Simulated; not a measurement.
**TaRu under changes of volume**

One of the cells (16.122 Å³/atom); the others are scaled copies at fixed shape and fractional positions:

```
CELL_PARAMETERS angstrom
1.65412 -2.34161 0.00000
1.65412 2.34161 0.00000
0.00000 0.00000 4.16242
ATOMIC_POSITIONS crystal
Ta 0.50000 0.50000 0.50000
Ru 0.00000 0.00000 0.00000
```

The cell comes from a database or a generator and needn't be the stable form of this composition.

```yaml
Program: an electronic-structure code
Functional: PBEsol
Potentials_or_basis: all-electron LAPW, scalar-relativistic
Cutoff: 296 eV (chosen from the basis error)
Basis_error_allowed: 0.001 eV/atom
k_mesh: 10 × 10 × 7
Occupations: fermi-dirac, width 0.05 eV
Spin: no spin polarisation
```

```tsv
volume (Å³/atom)	energy over the lowest point (meV/atom)	pressure (GPa)
15.155	8.28	7.2
15.477	0.00	1.3
15.800	2.97	-4.0
16.122	16.00	-8.7
16.445	?	?
16.767	68.12	-16.7
17.090	105.40	-20.1
```

What does the run at 16.445 Å³/atom give?

Energy over the lowest point 38.03 meV/atom; pressure -12.9 GPa.

Worked out: A Birch-Murnaghan fit of order 3 (a polynomial in V^(-2/3)) to the other rows has its minimum at 15.55 Å³/atom with B0 = V·E''(V) = 263 GPa and B' = 4.5 at fixed shape and positions, which overstates the stiffness. It gives 38.09 meV/atom at 16.445 Å³/atom, against the run's 38.03, and -dE/dV = -13.0 GPa, against -12.9.

Energies are extrapolated to zero smearing.

The runs don't all hold the same shells in valence.

Time and hardware: 7 timed runs behind this (PBEsol single point; inputs of 2 atoms) needed 58 to 73 s of wall time each (median 62 s), on one thread of Intel Xeon Platinum 8259CL (Skylake/Cascade Lake). Launch command: `dft run input.yaml --threads 1 --pin off --max-ram 3072MiB --backend cpu --events-out ev --progress --plain --runs-dir out`. The hosts were shared with other jobs. The program was a development build.
